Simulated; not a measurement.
The calculation used DFT PBE, scalar-relativistic, plane waves, PAW. Settings: cutoff 420 eV, Γ-centred meshes spaced at most about 0.3 Å⁻¹, and about 0.25 Å⁻¹ or finer for metals (2π included), Gaussian smearing. No spin polarisation.

All energies are static (0 K, no zero-point motion).

Two forms of AlNi were relaxed alike.

A.

```xyz
4
Lattice="2.7357 0.0000 0.0000 -1.3678 2.3691 0.0000 0.0000 0.0000 7.7658" Properties=species:S:1:pos:R:3 pbc="T T T"
Al    0.0000    0.0000    0.0000
Al    0.0000    0.0000    3.8829
Ni    0.0000    1.5794    1.9414
Ni    1.3678    0.7897    5.8243
```

B.

```xyz
2
Lattice="1.3653 0.7883 3.9038 -1.3653 0.7883 3.9038 0.0000 -1.5765 3.9038" Properties=species:S:1:pos:R:3 pbc="T T T"
Al    0.0000    0.0000    0.0000
Ni    0.0000    0.0000    5.8557
```

Question: Which form is favoured at zero pressure, and by what margin per atom?

Answer: A is lower, by 13 meV/atom. A has Al and Ni ordered on dhcp sites, space group P6_3/mmc (No. 194), 12.6 Å³/atom and no gap on its mesh; B has the CuPt (L1_1) type, space group R-3m (No. 166), 12.6 Å³/atom and no gap. Counting all near atoms (those within 1.25 times the shortest distance at each site), A and B both have Al 12, Ni 12. Origin: A, invented; B, reached from a Materials Project cell (its symmetry changed), among other starts. The lowest form computed isn't among them: it has the caesium chloride type, space group Pm-3m (No. 221), 12.1 Å³/atom, is reached from a cell as deposited in COD and lies 228 meV/atom below the best shown.

For metals, differences of a few meV/atom aren't resolved. A magnetic state wasn't ruled out in cells without spin, among them P6_3/mmc, R-3m. Cells relaxed within their symmetry can be saddle points. Some candidate types were left out of the draw beforehand, so a known form may be missing.
